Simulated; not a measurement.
A run of the program is set up as follows.

Contents of input.yaml:

```yaml
crystal:
  lattice:
    - [3.8417188846, 0.0, 0.0]
    - [-1.9208594423, 3.3270261483, 0.0]
    - [0.0, 0.0, 6.33293273]
  atoms:
    - { symbol: Ga, position: [0.3333333333, 0.6666666667, 5.449e-05] }
    - { symbol: Ga, position: [0.6666666667, 0.3333333333, 0.50005449] }
    - { symbol: P, position: [0.3333333333, 0.6666666667, 0.37394551] }
    - { symbol: P, position: [0.6666666667, 0.3333333333, 0.87394551] }
hamiltonian:
  xc: rpbe
  pseudopotentials: { kind: paw }
kpoints:
  mp_grid: { grid: [8, 8, 4] }
  band_path:
    path:
      - [[0.0, 0.0, 0.0], [0.5, 0.0, 0.0], [0.3333333333, 0.3333333333, 0.0], [0.0, 0.0, 0.0], [0.0, 0.0, 0.5], [0.5, 0.0, 0.5], [0.3333333333, 0.3333333333, 0.5], [0.0, 0.0, 0.5]]
      - [[0.5, 0.0, 0.5], [0.5, 0.0, 0.0]]
      - [[0.3333333333, 0.3333333333, 0.0], [0.3333333333, 0.3333333333, 0.5]]
    npoints: 14
scf:
  occupations: { method: fermi_dirac, width: 0.05 }
  n_extra_bands: 10
output:
  forces: true
  stress: true
  eigenvalues: true
  fatbands: false
```

Potentials or basis: built-in PAW.

Launch:

```bash
$ dft run input.yaml --threads 2 --pin off --max-ram 5632MiB --backend cpu --events-out ev --progress --plain --runs-dir out
```

(1) What does it give for the pressure?

(2) Estimate the band gap along the path.

Results:

(1) 4.6 GPa.

(2) 1.46 eV, direct.

Caveat: the PAW data sets come from PBE, with cores solved anew for the run's functional, which leaves a small shift of forces and pressure.

Cost: the RPBE band structure behind this (4 atoms in its input) took 11 s (wall time) on 2 threads of Intel Xeon at 2.7 GHz, with a peak memory of 0.43 GiB. The host was shared with other jobs. The program was a development build.
